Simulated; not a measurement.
Relativity in InSb

```yaml
crystal:
  lattice:
    - [2.91900, 0.00000, 0.00000]
    - [0.00000, 5.61800, 0.00000]
    - [0.00000, 0.00000, 3.06600]
  atoms:
    - { symbol: In, position: [0.00000, 0.00000, 0.00000] }
    - { symbol: Sb, position: [0.00000, 0.50000, 0.75000] }
```

Atoms are numbered in the order listed.

Conventional cell: a = 2.919 Å, b = 5.618 Å, c = 3.066 Å, α = 90.00°, β = 90.00°, γ = 90.00°. In (atom 1) is surrounded by 2 Sb at 2.91 Å and 4 In at 2.92 to 3.07 Å. Around Sb (atom 2) lie 2 In at 2.91 Å and 4 Sb at 2.92 to 3.07 Å.

The cell comes from COD entry 1540804, which wasn't checked; take it as a given geometry. Its inner coordinates are ideal values, not refined ones.

One fixed cell is solved with PBE by all-electron LAPW under different relativistic treatments. Pressure is positive in compression.

Numerical set-up: a Γ-centred 14×7×13 k mesh, Fermi–Dirac smearing of 0.08 eV, basis error target 1 meV/atom, no spin polarisation.

| setting | P (GPa) | force In1 z (eV/Å) | lowest level at Γ above −25 eV, from the valence-band top or, without a gap, the Fermi level (eV) |
| --- | --- | --- | --- |
| scalar-relativistic | 9.92 | 0.220 | -15.13 |
| non-relativistic | 11.15 | 0.224 | ? |
| with spin–orbit coupling | 9.90 | 0.219 | ? |

(1) Fill in "lowest level at Γ above −25 eV, from the valence-band top or, without a gap, the Fermi level (eV)" for the row "with spin–orbit coupling".

(2) What belongs in the row "non-relativistic", column "lowest level at Γ above −25 eV, from the valence-band top or, without a gap, the Fermi level (eV)"?

Answers

(1) -15.32.

(2) -16.20.

Cost: 3 timed runs behind this (inputs of 2 atoms) took 75 s to 6.7 min of wall time each, on one thread of Intel Xeon Platinum 8488C (Sapphire Rapids), where recorded. Launch command of the longest: `dft run input.yaml --threads 1 --pin off --max-ram 2048MiB --backend cpu --events-out ev --progress --plain --runs-dir out`. Some hosts were shared with other jobs. The program was a development build.
